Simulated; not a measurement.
# GeSe2: debugging inputs

This session on GeSe2 sets out to alter the input in ways that users do by mistake, and trace each outcome to its cause.

Program: an electronic-structure code. Level of theory: DFT PBE, scalar-relativistic, plane waves, PAW. These are calculated values, not measurements.

1 further run of the same task is left out (set aside as unsound or not needed).

## (1) The system as given

It takes space group I-42d (No. 122, tetragonal). Conventional cell: a = 5.937 Å, b = 5.937 Å, c = 9.571 Å, α = 90.00°, β = 90.00°, γ = 90.00°. Ge (site symmetry -4) is surrounded by 4 Se at 2.37 Å. Se (site symmetry 2) has 2 Ge at 2.37 Å as nearest neighbours.

Coordinates:

```cif
data_structure
_symmetry_space_group_name_H-M 'I-42d'
_symmetry_Int_Tables_number 122
_cell_length_a 5.9366
_cell_length_b 5.9366
_cell_length_c 9.5713
_cell_angle_alpha 90.000
_cell_angle_beta 90.000
_cell_angle_gamma 90.000
_cell_volume 337.33
loop_
_atom_site_label
_atom_site_type_symbol
_atom_site_symmetry_multiplicity
_atom_site_Wyckoff_symbol
_atom_site_fract_x
_atom_site_fract_y
_atom_site_fract_z
_atom_site_occupancy
Ge1 Ge 4 a 0.00000 0.50000 0.25000 1
Se1 Se 8 d 0.25000 0.26204 0.37500 1
```

Source of the structure: the Materials Project (structure only). It is taken as it stands there.

## (2) The base run, which the others are set against

Contents of input.yaml:

```yaml
crystal:
  lattice:
    - [-2.9683150457, 2.9683150457, 4.7856540259]
    - [2.9683150457, -2.9683150457, 4.7856540259]
    - [2.9683150457, 2.9683150457, -4.7856540259]
  atoms:
    - { symbol: Ge, position: [0.75, 0.25, 0.5] }
    - { symbol: Ge, position: [0.0, 0.0, 0.0] }
    - { symbol: Se, position: [0.63704322, 0.625, 0.51204322] }
    - { symbol: Se, position: [0.375, 0.88704322, 0.01204322] }
    - { symbol: Se, position: [0.875, 0.36295678, 0.98795678] }
    - { symbol: Se, position: [0.11295678, 0.125, 0.48795678] }
basis:
  ecutwfc: 420
kpoints:
  mp_grid: { grid: [6, 6, 6] }
hamiltonian:
  xc: pbe
scf:
  occupations: { method: gaussian, width: 0.02 }
output:
  forces: true
  stress: true
  eigenvalues: true
  populations: true
  write_density: true
  write_potential: true
  elf: true
  volumetric_format: npy
```

Its results, from an earlier run: -5077.9646 eV/atom at zero smearing, pressure 2.07 GPa, largest force 0.293 eV/Å, gap on the mesh 1.66 eV, in 7 SCF cycles and 29 s.

The trials below also drop the population analysis, and some take a cap on SCF cycles, a coarser mesh or a wider smearing so that they end quickly.

## (3) Trial 1: the input is changed

input.yaml: that of step 2 with these lines changed.

```diff
@@ -13,3 +13,3 @@
 basis:
-  ecutwfc: 420
+  ecutwfc: 50
 kpoints:
@@ -20,2 +20,3 @@
   occupations: { method: gaussian, width: 0.02 }
+  max_iter: 85
 output:
@@ -24,6 +25 @@
   eigenvalues: true
-  populations: true
-  write_density: true
-  write_potential: true
-  elf: true
-  volumetric_format: npy
```

Command:

```sh
$ dft run input.yaml --threads 1 --pin off --max-ram 2560MiB --backend cpu --events-out ev --progress --plain --runs-dir out
```

Output (excerpt; [...] marks lines left out):

```text
Warning: basis.ecutwfc = 50 eV is below the records' recommended 420 eV, and the density's cutoff is lower with it unless basis.ecutrho_ratio is high enough to keep the records' density cutoff: compare with a run at a higher cutoff
Warning: RAYON_NUM_THREADS=1 ignored (pool sized by the plan → 1); use --threads N
[...]
Pseudopotentials: kind: paw
Pseudopotential: Ge, paw, valence charge 14, recommended cutoff 420 eV (normal), Ge.paw
Pseudopotential: Se, paw, valence charge 16, recommended cutoff 420 eV (normal), Se.paw
Functional definition: PBE
[...]
Crystal: 6 atoms, lattice volume = 168.664 Å³
Basis set: ecut = 50 eV, 145 PW (Γ), exchange–correlation on 30×30×30 points (8 copies of the dense FFT grid, shifted against one another)
Bands: 56, of which v1, the nominal top of the filled ones, is band 46 counted from 1 (45 counted from 0)
Symmetry: 8 space group operations
Space group: I-42d (ITA 122), of the structure as read, at distance tolerance 5.5e-5 Å
k-points: 30 of 216 (time reversal used)
[...]
SCF iter   1: F=—  HF=-27521.688519 eV  |F-HF|=—  |Δ(HF+E_count)|=         —  Δρ=2.05e0  dr2=4.95e3  ethr=1.77e-3  ⟨swp⟩=1.0  Hψ=4081  notcnv=0
[...]
SCF iter   8: F=-22783.344664 eV  HF=-22783.344664 eV  |F-HF|=3.15e-9  |Δ(HF+E_count)|=   1.16e-7  Δρ=2.12e-6  dr2=4.92e-9  ethr=1.09e-10  ⟨swp⟩=13.8  Hψ=7108  notcnv=0
[...]
SCF converged after 8 iterations
Free energy (F): -22783.344664 eV
[...]
E sigma→0 (E₀):  -22783.344597 eV
Entropy (-TS):   -0.000133 eV (-0.022 meV/atom)
Fermi energy:    9.227150 eV
[...]
--- Forces (eV/Å), atoms counted from 1 ---
  atom   1  Ge    -0.00000000    -0.00000000    -0.00000000
  atom   2  Ge    -0.00000000    -0.00000000    -0.00000000
  atom   3  Se     0.00000000    13.74751047     0.00000000
  atom   4  Se    13.74751047     0.00000000    -0.00000000
  atom   5  Se   -13.74751047     0.00000000     0.00000000
  atom   6  Se     0.00000000   -13.74751047    -0.00000000
[...]
--- Stress (GPa, compression-positive) ---
     -634.315590       0.000000       0.000000
        0.000000    -634.315590      -0.000000
        0.000000      -0.000000    -654.740693
  P = ⅓ Tr σ = -641.1240 GPa (-6411.240 kbar)
--- Band table (eV; the first three rows and the last of 30) ---
[...]
```

Wall time 3 s (1 thread of Arm Neoverse V2, shared host); peak memory 0.29 GiB.

**Diagnosis.** The run finishes without an error. The fault is a cutoff meant in rydberg typed as eV. A bare number is read in eV; 1 Ry is 13.606 eV. It gives an energy at zero smearing 1281 eV per atom above the sound run's, a pressure of -641.1 GPa against 2.1, a largest force of 13.75 eV/Å against 0.29 and no gap against 1.66 eV. The cure is a cutoff in eV, here the recommended one.

## (4) Trial 2: the input is changed

Contents of input.yaml:

```yaml
crystal:
  lattice:
    - [-1.5707640509, 1.5707640509, 2.5324580405]
    - [1.5707640509, -1.5707640509, 2.5324580405]
    - [1.5707640509, 1.5707640509, -2.5324580405]
  atoms:
    - { symbol: Ge, position: [0.75, 0.25, 0.5] }
    - { symbol: Ge, position: [0.0, 0.0, 0.0] }
    - { symbol: Se, position: [0.63704322, 0.625, 0.51204322] }
    - { symbol: Se, position: [0.375, 0.88704322, 0.01204322] }
    - { symbol: Se, position: [0.875, 0.36295678, 0.98795678] }
    - { symbol: Se, position: [0.11295678, 0.125, 0.48795678] }
basis:
  ecutwfc: 420
kpoints:
  mp_grid: { grid: [6, 6, 6] }
hamiltonian:
  xc: pbe
scf:
  occupations: { method: gaussian, width: 0.1 }
  max_iter: 76
output:
  forces: true
  stress: true
  eigenvalues: true
```

Command:

```sh
$ dft run input.yaml --threads 1 --pin off --max-ram 2560MiB --backend cpu --events-out ev --progress --plain --runs-dir out
```

Output (excerpt; [...] marks lines left out):

```text
Warning: RAYON_NUM_THREADS=1 ignored (pool sized by the plan → 1); use --threads N
[...]
Pseudopotentials: kind: paw
Pseudopotential: Ge, paw, valence charge 14, recommended cutoff 420 eV (normal), Ge.paw
Pseudopotential: Se, paw, valence charge 16, recommended cutoff 420 eV (normal), Se.paw
Functional definition: PBE
[...]
Crystal: 6 atoms, lattice volume = 24.993 Å³
Basis set: ecut = 420 eV, 501 PW (Γ), exchange–correlation on 48×48×48 points (8 copies of the dense FFT grid, shifted against one another)
Bands: 56, of which v1, the nominal top of the filled ones, is band 46 counted from 1 (45 counted from 0)
Symmetry: 8 space group operations
Space group: I-42d (ITA 122), of the structure as read, at distance tolerance 2.9e-5 Å
k-points: 30 of 216 (time reversal used)
[...]
SCF iter   1: F=—  HF=-30668.614458 eV  |F-HF|=—  |Δ(HF+E_count)|=         —  Δρ=2.69e0  dr2=1.91e3  ethr=1.77e-3  ⟨swp⟩=31.4  Hψ=20810  notcnv=0  defer=62
[...]
SCF iter  10: F=-30005.443411 eV  HF=-30005.443411 eV  |F-HF|=1.86e-8  |Δ(HF+E_count)|=   3.75e-7  Δρ=8.40e-6  dr2=5.61e-9  ethr=1.09e-10  ⟨swp⟩=44.9  Hψ=25215  notcnv=0
[...]
SCF converged after 10 iterations
Free energy (F): -30005.443411 eV
[...]
E sigma→0 (E₀):  -30005.438962 eV
Entropy (-TS):   -0.008899 eV (-1.483 meV/atom)
Fermi energy:    67.345316 eV
[...]
--- Forces (eV/Å), atoms counted from 1 ---
  atom   1  Ge    -0.00000000     0.00000000     0.00000000
  atom   2  Ge    -0.00000000    -0.00000000     0.00000000
  atom   3  Se     0.00000000  -200.14375362     0.00000000
  atom   4  Se  -200.14375362     0.00000000     0.00000000
  atom   5  Se   200.14375362     0.00000000     0.00000000
  atom   6  Se     0.00000000   200.14375362     0.00000000
[...]
--- Stress (GPa, compression-positive) ---
     5538.198932       0.000000       0.000000
        0.000000    5538.198932      -0.000000
        0.000000      -0.000000    4415.481704
  P = ⅓ Tr σ = 5163.9599 GPa (51639.599 kbar)
--- Band table (eV; the first three rows and the last of 30) ---
[...]
```

Run time: 15 s. Hardware: 1 thread of Arm Neoverse V2, shared host; peak memory 0.35 GiB.

What went wrong: The run ends without an error, yet its numbers are not those of the crystal and state that were meant. The fault is lattice vectors converted from bohr twice. Every length is 0.529 of its true value, so the cell is crushed to 15 % of its volume. It gives an energy at zero smearing 77.06 eV per atom above the sound run's, a pressure of 5164.0 GPa against 2.1, a largest force of 200.14 eV/Å against 0.29 and no gap against 1.66 eV. The cure is the vectors in angstrom.

## (5) Trial 3: the input is changed

input.yaml: that of step 2 with these lines changed.

```diff
@@ -20,2 +20,5 @@
   occupations: { method: gaussian, width: 0.02 }
+  max_iter: 2
+  convergence: { accept_max_iter: true }
+  initial_density: { chi_scale: 0, normalization: atom }
 output:
@@ -24,6 +27 @@
   eigenvalues: true
-  populations: true
-  write_density: true
-  write_potential: true
-  elf: true
-  volumetric_format: npy
```

Command:

```sh
$ dft run input.yaml --threads 1 --pin off --max-ram 2560MiB --backend cpu --events-out ev --progress --plain --runs-dir out
```

Output:

```text
Warning: output.stress: scf.convergence.accept_max_iter lets an SCF close with its threshold on dr2 unmet. What such a close leaves in the stress no threshold then bounds, and a free energy that looks settled does not show it. To mend it, remove scf.convergence.accept_max_iter
settings of this run that can trade accuracy for cost: scf.convergence.accept_max_iter: true. Do not mix this run's numbers with those of runs without the same settings; the input reference describes each key
Warning: RAYON_NUM_THREADS=1 ignored (pool sized by the plan → 1); use --threads N
Engine: dft, aarch64-unknown-linux-gnu
Pseudopotentials: kind: paw
Pseudopotential: Ge, paw, valence charge 14, recommended cutoff 420 eV (normal), Ge.paw
Pseudopotential: Se, paw, valence charge 16, recommended cutoff 420 eV (normal), Se.paw
Functional definition: PBE
  parameter kappa = 0.804
  parameter beta = 0.06672455060314922
  exchange = pbe_x(kappa = kappa, mu = beta*pi^2/3)
  correlation = pbe_c(beta = beta)
Crystal: 6 atoms, lattice volume = 168.664 Å³
Basis set: ecut = 420 eV, 3283 PW (Γ), exchange–correlation on 90×90×90 points (8 copies of the dense FFT grid, shifted against one another)
Bands: 56, of which v1, the nominal top of the filled ones, is band 46 counted from 1 (45 counted from 0)
Symmetry: 8 space group operations
Space group: I-42d (ITA 122), of the structure as read, at distance tolerance 5.5e-5 Å
k-points: 30 of 216 (time reversal used)
Non-local potential: Ge, projectors of the file, l = 0: 2, l = 1: 2, l = 2: 3, l = 3: 1
Non-local potential: Se, projectors of the file, l = 0: 2, l = 1: 2, l = 2: 3, l = 3: 1
PAW form: soft (Blöchl's): semilocal exchange-correlation on the pseudo side does not see the compensation charge
PAW one-centre angular grid: Ge, 590 points (default); XC on 64 Gauss nodes
PAW one-centre angular grid: Se, 590 points (default); XC on 64 Gauss nodes
Initial density: superposition of atomic densities (neutral atoms: chi_scale 0, normalization atom)
Initial wavefunctions: pseudopotential atomic-orbital guess
Functional: x = pbe(κ = 0.804, μ = 0.2195149727645171), c = pbe(β = 0.06672455060314922)
iter 1 solved again at ethr=1.90e-3 eV; its pass at ethr=3.10e-3 eV (dr2=1.75e0 eV) is discarded
SCF iter   1: F=—  HF=-30468.164249 eV  |F-HF|=—  |Δ(HF+E_count)|=         —  Δρ=3.12e-2  dr2=1.75e0  ethr=1.90e-3  ⟨swp⟩=4.6  Hψ=15551  notcnv=0
preconditioner: auto → Resta (q_TF=auto, 2.466 Å⁻¹)  ε∞=3.4  [insulator: Δε(μ)=1.955 eV  Ē_g=10.433 eV  σ=0.020 eV  W_gap=1.00  n_scr=50 (ndim 8)  ℏωp=16.2 eV  f_vac=0.103  D(μ)=0.00/eV (n_scr^D=0)  ε∞_Penn≈3.4]
SCF iter   2: F=-30467.746796 eV  HF=-30467.823910 eV  |F-HF|=7.71e-2  |Δ(HF+E_count)|=   3.40e-1  Δρ=1.65e-2  dr2=3.61e-1  ethr=1.90e-3  ⟨swp⟩=5.0  Hψ=10672  notcnv=0
stopped at the declared iteration budget: scf.max_iter = 2 spent with dr2 = 3.6e-1 eV against the standard gate 1.0e-7 eV (scf.convergence.accept_max_iter; the run is reported unconverged — every observable carries the unconverged density's error)
SCF 1 stopped at its iteration budget after 2 iterations (unconverged): F = -30467.746796 eV  dr2 = 3.61e-1
SCF stopped at the declared iteration budget after 2 iterations (unconverged)
Free energy (F): -30467.746796 eV
Harris-Foulkes:  -30467.823910 eV  (|F-HF|=7.71e-2)
Internal energy: -30467.746796 eV  (E = F + TS)
E sigma→0 (E₀):  -30467.746796 eV
Fermi energy:    6.234015 eV
--- Per-component energies (eV) ---
  E_band       = -2042.889375
  E_kinetic    = 696.663903
  E_local      = -16429.085234  (includes V_loc(G=0)·N_el)
  E_nonlocal   = -1543.588008
  E_hartree    = 7759.132211
  E_xc         = -567.275440
  E_vxc        = -520.719660  (∫ρ·V_xc dr)
  E_paw        = -11686.456359  (= ΣΔE_a)
  E_vpaw       = 254.672674  (= ΣTr[D̂ρ^β])
  E_aug_tail   = -0.001718  (compensation charges beyond the density's cutoff)
  E_ewald      = -8697.136150
  E_smearing   = -0.000000  (= −TS)
  E_closure    = 0.000000  (closes the sum)
  Σ components = -30467.746796   (vs F -30467.746796, Δ=0.00e0)
--- Forces (eV/Å), atoms counted from 1 ---
  atom   1  Ge     0.00000000     0.00000000     0.00000000
  atom   2  Ge    -0.00000000     0.00000000    -0.00000000
  atom   3  Se     0.00000000    -0.31267360    -0.00000000
  atom   4  Se    -0.31267360    -0.00000000     0.00000000
  atom   5  Se     0.31267360    -0.00000000    -0.00000000
  atom   6  Se     0.00000000     0.31267360     0.00000000
  max |Σ_I F_I| component: 1.11e-16 eV/Å
--- Stress (GPa, compression-positive) ---
        2.460991      -0.000000      -0.000000
       -0.000000       2.460991       0.000000
       -0.000000       0.000000       2.022523
  P = ⅓ Tr σ = 2.3148 GPa (23.148 kbar)
--- Band table (eV; the first three rows and the last of 30) ---
  k-point 0: bands = ["-41.5785", "-41.5781", "-41.5781", "-41.5781", "-41.5739", "-41.5736", "-41.5736", "-41.5734", "-41.4829", "-41.4827", "-41.4827", "-41.4826", "-41.4397", "-41.4396", "-41.4395", "-41.4395", "-41.4253", "-41.4253", "-41.4253", "-41.4253", "-19.1101", "-19.0966", "-19.0852", "-19.0852", "-19.0711", "-19.0711", "-19.0578", "-19.0532", "-19.0439", "-19.0397", "-8.7381", "-6.8496", "-6.8496", "-6.4750", "-3.5505", "-0.4102", "0.9744", "0.9744", "1.7893", "2.1768", "3.5697", "3.5945", "3.5945", "5.0051", "5.0051", "5.3532", "7.1825", "7.9282", "8.1049", "9.9387", "9.9387", "10.4814", "12.1746", "12.2707", "12.2707", "13.3123"]
  k-point 1: bands = ["-41.5784", "-41.5781", "-41.5781", "-41.5781", "-41.5739", "-41.5736", "-41.5736", "-41.5734", "-41.4829", "-41.4827", "-41.4827", "-41.4826", "-41.4396", "-41.4396", "-41.4395", "-41.4395", "-41.4253", "-41.4253", "-41.4252", "-41.4252", "-19.1095", "-19.0982", "-19.0843", "-19.0838", "-19.0721", "-19.0721", "-19.0572", "-19.0533", "-19.0436", "-19.0399", "-8.6207", "-7.0151", "-6.8844", "-6.5360", "-3.3453", "-0.7481", "1.0691", "1.2934", "1.9970", "2.0822", "3.6249", "3.6614", "3.7912", "4.4708", "4.9201", "5.0638", "7.6617", "8.0014", "8.6195", "9.7326", "10.0399", "10.5558", "11.5824", "11.8114", "12.8585", "13.2014"]
  k-point 2: bands = ["-41.5784", "-41.5782", "-41.5781", "-41.5781", "-41.5738", "-41.5737", "-41.5735", "-41.5734", "-41.4828", "-41.4827", "-41.4827", "-41.4826", "-41.4396", "-41.4396", "-41.4396", "-41.4395", "-41.4254", "-41.4254", "-41.4252", "-41.4252", "-19.1077", "-19.1014", "-19.0817", "-19.0809", "-19.0746", "-19.0745", "-19.0559", "-19.0537", "-19.0428", "-19.0407", "-8.2963", "-7.3912", "-6.9286", "-6.7087", "-2.8359", "-1.4248", "1.4292", "1.7330", "1.8765", "2.4345", "3.1950", "3.7445", "4.2541", "4.4937", "4.7657", "4.9016", "7.6525", "7.7941", "9.0894", "9.7434", "9.9882", "10.3946", "10.7393", "12.0197", "12.6443", "13.0465"]
  k-point 29: bands = ["-41.5783", "-41.5783", "-41.5781", "-41.5781", "-41.5736", "-41.5736", "-41.5736", "-41.5736", "-41.4827", "-41.4827", "-41.4827", "-41.4827", "-41.4396", "-41.4396", "-41.4395", "-41.4395", "-41.4253", "-41.4253", "-41.4253", "-41.4253", "-19.1033", "-19.1033", "-19.0868", "-19.0868", "-19.0695", "-19.0695", "-19.0558", "-19.0558", "-19.0416", "-19.0416", "-7.8562", "-7.8562", "-6.9082", "-6.9082", "-2.0407", "-2.0407", "1.7290", "1.7290", "3.1725", "3.1725", "3.3268", "3.3268", "3.4675", "3.4675", "4.8985", "4.8985", "7.1150", "7.1150", "8.4216", "8.4216", "10.0413", "10.0413", "12.1396", "12.1396", "12.2645", "12.2645"]
settings of this run that can trade accuracy for cost: scf.convergence.accept_max_iter: true. Do not mix this run's numbers with those of runs without the same settings; the input reference describes each key
```

Run time: 20 s. Hardware: 1 thread of Arm Neoverse V2, shared host; peak memory 0.47 GiB.

Cause: The run ended without meeting its threshold. The fault is an unconverged density accepted at the iteration limit. The numbers come from a density that isn't self-consistent. The cure is a higher limit and no acceptance.

## (6) Trial 4

Contents of input.yaml:

```yaml
crystal:
  lattice:
    - [-5.6093047236, 5.6093047236, 9.0435790405]
    - [5.6093047236, -5.6093047236, 9.0435790405]
    - [5.6093047236, 5.6093047236, -9.0435790405]
  atoms:
    - { symbol: Ge, position: [0.75, 0.25, 0.5] }
    - { symbol: Ge, position: [0.0, 0.0, 0.0] }
    - { symbol: Se, position: [0.63704322, 0.625, 0.51204322] }
    - { symbol: Se, position: [0.375, 0.88704322, 0.01204322] }
    - { symbol: Se, position: [0.875, 0.36295678, 0.98795678] }
    - { symbol: Se, position: [0.11295678, 0.125, 0.48795678] }
basis:
  ecutwfc: 420
kpoints:
  mp_grid: { grid: [4, 4, 4] }
hamiltonian:
  xc: pbe
scf:
  occupations: { method: gaussian, width: 0.1 }
  max_iter: 56
output:
  forces: true
  stress: true
  eigenvalues: true
```

Command:

```sh
$ dft run input.yaml --threads 1 --pin off --max-ram 2560MiB --backend cpu --events-out ev --progress --plain --runs-dir out
```

Output (excerpt; [...] marks lines left out):

```text
Warning: RAYON_NUM_THREADS=1 ignored (pool sized by the plan → 1); use --threads N
[...]
Pseudopotentials: kind: paw
Pseudopotential: Ge, paw, valence charge 14, recommended cutoff 420 eV (normal), Ge.paw
Pseudopotential: Se, paw, valence charge 16, recommended cutoff 420 eV (normal), Se.paw
Functional definition: PBE
[...]
Crystal: 6 atoms, lattice volume = 1138.200 Å³
Basis set: ecut = 420 eV, 22143 PW (Γ), exchange–correlation on 162×162×162 points (8 copies of the dense FFT grid, shifted against one another)
Bands: 56, of which v1, the nominal top of the filled ones, is band 46 counted from 1 (45 counted from 0)
Symmetry: 8 space group operations
Space group: I-42d (ITA 122), of the structure as read, at distance tolerance 1.0e-4 Å
k-points: 13 of 64 (time reversal used)
[...]
SCF iter   1: F=—  HF=-30449.515630 eV  |F-HF|=—  |Δ(HF+E_count)|=         —  Δρ=1.29e-2  dr2=8.04e0  ethr=1.77e-3  ⟨swp⟩=7.5  Hψ=2374  notcnv=0
[...]
SCF iter  15: F=-30448.841575 eV  HF=-30448.841575 eV  |F-HF|=5.28e-9  |Δ(HF+E_count)|=   7.37e-9  Δρ=7.13e-7  dr2=1.29e-8  ethr=1.09e-10  ⟨swp⟩=12.8  Hψ=2457  notcnv=0
[...]
SCF converged after 15 iterations
Free energy (F): -30448.841575 eV
[...]
E sigma→0 (E₀):  -30448.684321 eV
Entropy (-TS):   -0.314508 eV (-52.418 meV/atom)
Fermi energy:    -4.155035 eV
[...]
--- Forces (eV/Å), atoms counted from 1 ---
  atom   1  Ge     0.00000000    -0.00000000    -0.00000000
  atom   2  Ge     0.00000000     0.00000000    -0.00000000
  atom   3  Se    -0.00000000     0.64381188    -0.00000000
  atom   4  Se     0.64381188    -0.00000000    -0.00000000
  atom   5  Se    -0.64381188     0.00000000    -0.00000000
  atom   6  Se    -0.00000000    -0.64381188     0.00000000
[...]
--- Stress (GPa, compression-positive) ---
       -1.032023      -0.000000       0.000000
       -0.000000      -1.032023      -0.000000
        0.000000      -0.000000      -0.700079
  P = ⅓ Tr σ = -0.9214 GPa (-9.214 kbar)
--- Band table (eV; the first three rows and the last of 13) ---
[...]
```

Wall time 73 s (1 thread of Arm Neoverse V2, shared host); peak memory 1.3 GiB.

**Diagnosis.** The run ends without an error, yet its numbers are not those of the crystal and state that were meant. The fault is lattice vectors in bohr read as angstrom. Every length is 1.89 times too long, so the atoms are nearly free. It gives an energy at zero smearing 3.18 eV per atom above the sound run's, a pressure of -0.9 GPa against 2.1, a largest force of 0.64 eV/Å against 0.29 and no gap against 1.66 eV. Remedy: the vectors in angstrom.

## (7) What came out

| quantity | value |
| --- | --- |
| trial 1 | a cutoff meant in rydberg typed as eV: converged, wrong result |
| trial 2 | lattice vectors converted from bohr twice: converged, wrong result |
| trial 3 | an unconverged density accepted at the iteration limit: not converged |
| trial 4 | lattice vectors in bohr read as angstrom: converged, wrong result |

What this shows: Of the 4 altered inputs in this session: 1 not converged or ended by an error and 3 finished with a wrong result. In some runs cutoff or mesh lie under the advised values, so their numbers carry a basis error. Where forces pass 15 eV/Å atoms stand far too close, the PAW spheres overlap strongly and those numbers are rough.
